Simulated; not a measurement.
**NaCNO: a single-point run**

Wanted: a converged single-point run for NaCNO, and a check of what comes out. The structure is shown as the input types it.

Method: DFT, LDA, all-electron PAW with datasets made for the crystal, scalar-relativistic.

## (1) The structure to begin with

Symmetry: R3m, No. 160, trigonal system. Conventional cell: a = 3.673 Å, b = 3.673 Å, c = 15.195 Å, α = 90.00°, β = 90.00°, γ = 120.00°. Na (site symmetry 3m) is surrounded by 3 N at 2.47 Å and 3 O at 2.52 Å. Around C (site symmetry 3m) lie 1 N at 1.19 Å and 1 O at 1.23 Å. N (site symmetry 3m) has 1 C at 1.19 Å as nearest neighbours. O (site symmetry 3m) has 1 C at 1.23 Å as nearest neighbours.

As a file:

```
Na C N O
1.0
     1.83629    1.06018    5.06487
    -1.83629    1.06018    5.06487
     0.00000   -2.12037    5.06487
Na C N O
1 1 1 1
Direct
  0.50524 0.50524 0.50524
  0.00078 0.00078 0.00078
  0.92220 0.92220 0.92220
  0.08178 0.08178 0.08178
```

## (2) Input and run

Input file input.yaml:

```yaml
crystal:
  lattice:
    - [1.8362941924, 1.0601849463, 5.064873833]
    - [-1.8362941924, 1.0601849463, 5.064873833]
    - [0.0, -2.1203698926, 5.064873833]
  atoms:
    - { symbol: Na, position: [0.50524, 0.50524, 0.50524] }
    - { symbol: C, position: [0.000782, 0.000782, 0.000782] }
    - { symbol: "N", position: [0.922202, 0.922202, 0.922202] }
    - { symbol: O, position: [0.081775, 0.081775, 0.081775] }
kpoints:
  mp_grid: { grid: [1, 1, 1] }
scf:
  occupations: { method: fermi_dirac, width: 0.03 }
  max_iter: 50
hamiltonian:
  xc: lda
  pseudopotentials: { kind: all_electron, datasets: crystal }
output:
  forces: true
  stress: true
  eigenvalues: true
  efg: { contact_densities: true }
```

On the command line:

```bash
$ dft run input.yaml --threads 1 --pin off --max-ram 3072MiB --backend cpu --events-out ev --progress --plain --runs-dir out
```

**Question.** How will this run end, and is anything wrong with its input?

The run converged and reported no error, with warnings (crystal datasets made). It gives a largest force of 3.2 eV/Å, which is large; a structure far from rest gives such values too, whatever the setting.

The suspect setting: kpoints.mp_grid.grid is [1, 1, 1]. One k-point can't sample the Brillouin zone of so small a cell.

Run again and compare: set kpoints.mp_grid.grid to [6, 6, 6].

Run times: of two timed runs behind this (inputs of 4 atoms), the shorter took 3.8 s of wall time and the longer 22 s, on one thread of Intel Xeon 6975P-C (Granite Rapids). The hosts were shared with other jobs. The program was a development build.
